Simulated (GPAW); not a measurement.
A run of GPAW 26.7.0 is set up as follows.

Contents of run.py:

```python
from ase.dft.bandgap import bandgap
from ase.io import write
from ase.spacegroup import crystal
from ase.units import GPa
from gpaw import GPAW, PW

# Rh 1a
# Ti 1b
atoms = crystal(['Rh', 'Ti'],
                basis=[[0.0, 0.0, 0.0],
                       [0.5, 0.5, 0.5]],
                spacegroup=221, setting=1,  # Pm-3m
                cellpar=[3.115202, 3.115202, 3.115202, 90.0, 90.0, 90.0],
                primitive_cell=True)

calc = GPAW(mode=PW(500),
            xc='MGGA_X_R2SCAN+MGGA_C_R2SCAN',
            kpts={'size': (7, 7, 7), 'gamma': True},
            occupations={'name': 'fermi-dirac', 'width': 0.05},
            nbands=26,
            maxiter=120,
            txt='gpaw.txt')
atoms.calc = calc
energy = atoms.get_potential_energy()
forces = atoms.get_forces()
stress = atoms.get_stress()
calc.write('gs.gpw')
write('result.traj', atoms)
print(f'Energy: {energy:.6f} eV')
print('Forces (eV/A):')
print(forces.round(4))
print('Stress (GPa):', (stress / GPa).round(3))
print('Fermi level:', round(calc.get_fermi_level(), 4), 'eV')
print(f'Gap: {bandgap(calc)[0]:.4f} eV, direct: {bandgap(calc, direct=True)[0]:.4f} eV')
```

Potentials or basis: GPAW PAW data sets (gpaw-data 1.2.1), pw.

Run with:

```bash
$ OMP_NUM_THREADS=1 python run.py
```

Problem. Estimate the band gap on the k mesh.

Solution. None (metal or under the smearing width).

Problem. Predict the pressure.

Solution. -3.3 GPa.

Caveat: the cutoff is short for stress and forces, so pressures can be off by a GPa or more; the PAW data sets were made with another functional, which shifts forces and pressure a little.

Timing: a run of the r2SCAN single point behind this (2 atoms in its input) took 53 s (wall time) on one thread of Intel Xeon Platinum 8259CL (Skylake/Cascade Lake). The host was shared, so the time is rough.
